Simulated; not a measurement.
Band gaps in eV at fixed geometries, by all-electron LAPW (scalar-relativistic unless marked SOC). Gaps are the smallest found on the k mesh and a high-symmetry path, without spin polarisation; semilocal functionals give too small gaps, and those under 0.4 eV may close off the mesh.

Geometries are held fixed; prototypes and MP cells needn't be known phases:

C: Fd-3m, a = 3.57 Å, b = 3.57 Å, c = 3.57 Å, α = 90.00°, β = 90.00°, γ = 90.00°; C 8a (0.500 0.000 0.500); COD 9008564, reported; 16×16×16 mesh, smearing 0.03 eV
Si: Fd-3m, a = 5.43 Å, b = 5.43 Å, c = 5.43 Å, α = 90.00°, β = 90.00°, γ = 90.00°; Si 8a (0.500 0.000 0.500); COD 9011998, measured; 11×11×11 mesh, smearing 0.08 eV
C: Fd-3m, a = 3.56 Å, b = 3.56 Å, c = 3.56 Å, α = 90.00°, β = 90.00°, γ = 90.00°; C 8b (0.000 0.000 0.500); MP-relaxed cell mp-66; 14×14×14 mesh, smearing 0.03 eV

```
  compound   PBE   LDA  PBEsol  r²SCAN
 C (Fd-3m)  4.14  4.11    4.01    4.35
Si (Fd-3m)     ?  0.48    0.47       ?
 C (Fd-3m)  4.15  4.12    4.02    4.36
```

Question: What belongs in the row "Si (Fd-3m)", column "r²SCAN"?

Answer: 0.77.

Question: Give the missing entry: row "Si (Fd-3m)", column "PBE".

Answer: 0.58.

Timing: 12 timed runs behind this (inputs of 2 atoms) took 5.1 to 14 s of wall time each (median 10 s), on one thread (processor not recorded). The program was a development build.
